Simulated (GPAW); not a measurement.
**Si: single point with LDA**

The system is Si.

```
Si
1.0
     0.00000    2.72185    2.72185
     2.72185    0.00000    2.72185
     2.72185    2.72185    0.00000
Si
2
Direct
  0.50000 0.50000 0.50000
  0.75000 0.75000 0.75000
```

```json
{"Program": "GPAW 26.7.0", "Task": "single point", "Functional": "LDA", "Potentials or basis": "the program's PAW data sets (release 1.2.1) made for this functional", "Cutoff": "450 eV", "Basis": "pw", "k mesh": "7 × 7 × 7", "Occupations": "fermi-dirac, width 0.05 eV", "Spin": "no spin polarisation"}
```

| Property | Result |
| --- | --- |
| Pressure | -1.9 GPa |
| Band gap on the k mesh | 0.48 eV, indirect (least direct gap 2.52 eV) |

Levels at points of the mesh, in eV from the valence-band top:
```
           k point  band 1  band 2  band 3  band 4  band 5  band 6  band 7
(0.00, 0.00, 0.00)  -11.92    0.00    0.00    0.00    2.52    2.52    2.52
```

It took 3.2 s on 1 thread of Arm Neoverse V2, with other jobs on the host, peak memory 0.12 GiB.

Caveat: the cutoff is short for stress and forces, so pressures can be off by a GPa or more; an odd mesh through Γ misses points on the zone boundary, where band edges often lie. Expect the measured gap to be larger: semilocal functionals such as LDA lack the derivative discontinuity.
